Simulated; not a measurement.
# LaMg: further runs on the relaxed cell

One table from this session's results is given with a row withheld; the runs are named, their logs left out.

Method: DFT PBE, scalar-relativistic, plane waves, PAW.

1 further run of the same task is left out (set aside as unsound or not needed).

## Starting point

The structure is cubic, space group Pm-3m (No. 221). The conventional cell has a = 3.965 Å, b = 3.965 Å, c = 3.965 Å, α = 90.00°, β = 90.00°, γ = 90.00°. La (site symmetry m-3m) is surrounded by 8 Mg at 3.43 Å. Mg (site symmetry m-3m) is surrounded by 8 La at 3.43 Å.

Structure file:

```
CELL_PARAMETERS angstrom
3.96500 0.00000 0.00000
0.00000 3.96500 0.00000
0.00000 0.00000 3.96500
ATOMIC_POSITIONS crystal
La 0.50000 0.50000 0.50000
Mg 0.00000 0.00000 0.00000
```

This cell was relaxed beforehand with the same method: volume 31.17 Å³/atom, gap on the mesh none (metal).

The first run:

input.yaml reads:

```yaml
crystal:
  lattice:
    - [3.965, 0.0, 0.0]
    - [0.0, 3.965, 0.0]
    - [0.0, 0.0, 3.965]
  atoms:
    - { symbol: La, position: [0.5, 0.5, 0.5] }
    - { symbol: Mg, position: [0.0, 0.0, 0.0] }
basis:
  ecutwfc: 420
kpoints:
  mp_grid: { grid: [10, 10, 10] }
  band_path:
    path:
      - [[0.0, 0.0, 0.0], [0.0, 0.5, 0.0], [0.5, 0.5, 0.0], [0.0, 0.0, 0.0], [0.5, 0.5, 0.5], [0.0, 0.5, 0.0]]
      - [[0.5, 0.5, 0.5], [0.5, 0.5, 0.0]]
    npoints: 14
hamiltonian:
  xc: pbe
scf:
  occupations: { method: gaussian, width: 0.1 }
  n_extra_bands: 6
output:
  forces: true
  stress: true
  eigenvalues: true
  populations: true
  dos: { projected: true, de: 0.02, nscf_kmesh: { grid: [15, 15, 15] } }
  bader: true
```

On the command line:

```console
dft run input.yaml --threads 1 --pin off --max-ram 2560MiB --backend cpu --events-out ev --progress --plain --runs-dir out
```

Among the steps run: Electronic structure at the relaxed geometry; The cell as listed, for comparison; Point at V/V0 = 0.97; Volume × 1.03; Volume × 0.94; The cell scaled to 1.06 of its volume; The cell scaled to 0.91 of its volume; Volume × 1.10; Point at V/V0 = 0.88.

One of the session's tables, all rows but one given; the rest of the session is left out.

It belongs to the step «Energy against volume». 

| volume (Å³/atom) | energy above the lowest point (meV/atom) | pressure (GPa) |
| --- | --- | --- |
| 27.427 | 56.2 | 5.43 |
| 28.362 | 29.6 | 3.77 |
| 29.297 | ? | ? |
| 30.232 | 2.6 | 1.06 |
| 31.167 | 0.0 | -0.04 |
| 32.102 | 3.4 | -0.99 |
| 33.037 | 12.0 | -1.82 |
| 34.284 | 30.4 | -2.77 |

**Question.** Estimate the row for volume (Å³/atom) = 29.297.

Worked estimate for «energy above the lowest point (meV/atom)». A straight line through the neighbours (28.362, 29.6) and (30.232, 2.6) gives 29.6 + (2.6 − 29.6) × (29.297 − 28.362) / (30.232 − 28.362) = 16.1; a parabola fitted to 4 rows on both sides gives 12.1.

As computed: energy above the lowest point (meV/atom): 12.1; pressure (GPa): 2.32. In «energy above the lowest point (meV/atom)» the line misses by +4.0 and the parabola by 0.0.

Caveats from the session: The projections leave out shells that the potentials don't hold, such as empty d states.

Wall times with 2 atoms in the input, where recorded: PBE single point (9 runs), 1.3 to 23 s each; PBE cell relaxation, 12 s. They ran on one thread of AMD EPYC 9R45 (Zen 5) or Arm Neoverse N1. The times give a sense of scale, and aren't a controlled comparison. The hosts were shared with other jobs. The program was a development build.
